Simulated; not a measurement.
The system is Nb2O5.

```xyz
7
Lattice="6.5037 -1.9294 0.0000 6.5037 1.9294 0.0000 -0.0588 0.0000 4.0182" Properties=species:S:1:pos:R:3 pbc="T T T"
Nb    1.9019    0.0000    0.2735
Nb   11.0468    0.0000    3.7447
O     4.0375    0.0000    3.9964
O     8.9111    0.0000    0.0218
O     0.0000    0.0000    0.0000
O     1.9083    0.0000    2.0719
O    11.0404    0.0000    1.9463
```

The cell comes from a database or a generator and needn't be the stable form of this composition.

| Item | Value |
| --- | --- |
| Program | unnamed code |
| Task | relaxation of cell and atoms |
| Functional | RPBE |
| Dispersion | D3(BJ) |
| Potentials or basis | built-in PAW |
| Cutoff | 420 eV (not typed: the program's choice for these potentials) |
| k mesh | 7 × 7 × 7 |
| Occupations | fermi-dirac, width 0.05 eV |
| Spin | no spin polarisation |

At the start: volume 14.41 Å³/atom.

**Question.** Where does the relaxation end?

**Answer.** It ends after 8 steps and the volume is 13.73 Å³/atom (-4.7 %); space group C2/m (No. 12, to 0.05 Å).

Step by step:
| step | energy change (eV) | largest force (eV/Å) | volume (Å³) |
| --- | --- | --- | --- |
| 1 | 0.0000 | 0.5777 | 100.84 |
| 2 | -0.1489 | 0.0800 | 95.89 |
| 3 | -0.1497 | 0.0124 | 96.22 |
| 4 | -0.1499 | 0.0311 | 96.23 |
| 5 | -0.1500 | 0.0009 | 96.22 |
| 6 | -0.1389 | 0.0016 | 96.22 |
| 7 | -0.1395 | 0.0061 | 96.08 |
| 8 | -0.1390 | 0.0062 | 96.08 |

Final structure:
```
CELL_PARAMETERS angstrom
6.33621 -1.91433 -0.01373
6.33621 1.91433 -0.01373
-0.06581 0.00000 3.96085
ATOMIC_POSITIONS crystal
Nb 0.14886 0.14886 0.06891
Nb 0.85114 0.85114 0.93109
O 0.31702 0.31702 0.99891
O 0.68298 0.68298 0.00109
O 0.00000 0.00000 0.00000
O 0.15226 0.15226 0.51849
O 0.84774 0.84774 0.48151
```

Caveat: the plane-wave basis is chosen anew once the cell has moved, so the energies of steps on either side of that aren't comparable; the pressure holds a Pulay correction of +0.5 GPa for the finite cutoff; the PAW data sets come from PBE, with cores solved anew for the run's functional, which leaves a small shift of forces and pressure.

The RPBE+D3(BJ) cell relaxation behind this (7 atoms in its input) took 43 s on 4 threads of Arm Neoverse V2, with a peak memory of 0.6 GiB. Launch command: `dft run input.yaml --threads 4 --pin off --max-ram 11264MiB --backend cpu --events-out ev --progress --plain --runs-dir out`. The host was shared, and the program was a development build.
